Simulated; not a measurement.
ZrSnTe:

```
Te Sn Zr
1.0
     4.09708    0.00000    0.00000
     0.00000    4.09708    0.00000
     0.00000    0.00000    8.78584
Te Sn Zr
2 2 2
Direct
  0.00000 0.50000 0.38059
  0.50000 0.00000 0.61941
  0.50000 0.50000 0.00000
  0.00000 0.00000 0.00000
  0.00000 0.50000 0.73643
  0.50000 0.00000 0.26357
```

The cell comes from a database or a generator and needn't be the stable form of this composition.

- Program: an electronic-structure code
- Task: relaxation of cell and atoms
- Functional: LDA
- Potentials or basis: built-in PAW
- Cutoff: 420 eV (not typed: the program's choice for these potentials)
- k mesh: 5 × 5 × 3
- Occupations: fermi-dirac, width 0.05 eV
- Spin: no spin polarisation
- Hubbard terms: Zr d U = 4 eV

At the start: volume 24.58 Å³/atom.

Q: How do energy, volume and symmetry change on relaxing?

A: It ends after 4 steps and the volume is 23.90 Å³/atom (-2.8 %); space group P4/nmm (No. 129, to 0.05 Å).

The path:
```
step  energy change (eV)  largest force (eV/Å)  volume (Å³)
   1              0.0000                0.1306       147.48
   2             -0.0334                0.0356       143.56
   3             -0.0337                0.0034       143.38
   4             -0.0327                0.0035       143.38
```

Final structure:
```
CELL_PARAMETERS angstrom
4.06329 0.00000 0.00000
0.00000 4.06329 0.00000
0.00000 0.00000 8.68456
ATOMIC_POSITIONS crystal
Te 0.00000 0.50000 0.38164
Te 0.50000 0.00000 0.61836
Sn 0.50000 0.50000 0.00000
Sn 0.00000 0.00000 0.00000
Zr 0.00000 0.50000 0.73695
Zr 0.50000 0.00000 0.26305
```

Caveat: the plane-wave basis is chosen anew once the cell has moved, so the energies of steps on either side of that aren't comparable; the PAW data sets come from PBE, with cores solved anew for the run's functional, which leaves a small shift of forces and pressure; the U is typed as a test and isn't derived for this compound.

Cost: the LDA+U cell relaxation behind this (6 atoms in its input) took 20 s on 2 threads of Arm Neoverse V2, with a peak memory of 0.54 GiB. Launch command: `dft run input.yaml --threads 2 --pin off --max-ram 5632MiB --backend cpu --events-out ev --progress --plain --runs-dir out`. The host was shared, so the time is rough. The program was a development build.
